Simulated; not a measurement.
Put Mo2SeS3 in P-6m2 (No. 187): Mo on 2h; Se on 1a; S on 1b and 2g.

All numbers below come from DFT PBE, scalar-relativistic, plane waves, PAW. Cutoff 420 eV, Γ-centred mesh, Gaussian smearing, no spin polarisation.

The zero of energy is the elements' standard structures at the same level; no fitted shifts are applied.

**Question.** Which cell and coordinates does it relax to?

**Answer.**

Space group P-6m2 (No. 187). a = 3.250 Å, b = 3.250 Å, c = 11.476 Å, α = 90.00°, β = 90.00°, γ = 120.00°
```csv
atom,site,symmetry,x,y,z
Mo,2h,3m.,0.3333,0.6667,0.1682
Se,1a,-6m2,0.0000,0.0000,0.0000
S,1b,-6m2,0.0000,0.0000,0.5000
S,2g,3m.,0.0000,0.0000,0.2958
```

Around Mo lie 3 S at 2.38 Å and 3 Se at 2.69 Å; Se is surrounded by 6 Mo at 2.69 Å, 6 Se at 3.25 Å and 2 S at 3.39 Å; S on a site of symmetry -6m2 has 2 S at 2.34 Å; around S on a site of symmetry 3m lie 1 S at 2.34 Å, 3 Mo at 2.38 Å, 6 S at 3.25 Å and 1 Se at 3.39 Å. Another local minimum with the same sites may exist.

**Question.** And its energy and gap?

**Answer.** The energy over the elements is −0.08 eV/atom and the gap on the 12×12×4 mesh of the 6-atom cell is 0 eV (a metal).

The last run used Gaussian smearing of 0.10 eV. The reference forms of S and Se are held partly by dispersion forces, which this level lacks. A structure relaxed within its symmetry needn't be a true minimum. Another cell of Mo2SeS3 relaxed alike, in P3m1 (a Materials Project cell), lies 0.75 eV/atom lower, so this cell isn't the stable form at this level.

Wall times with 6 atoms in the input, where recorded: PBE single point, 50 s; PBE cell relaxation (3 runs), 86 s to 12 min each. They ran on one thread of Arm Neoverse N1. Launch command: `dft run input.yaml --threads 1 --pin off --max-ram 2560MiB --backend cpu --events-out ev --progress --plain --runs-dir out`. This isn't a like-for-like benchmark. The hosts were shared with other jobs. The program was a development build.
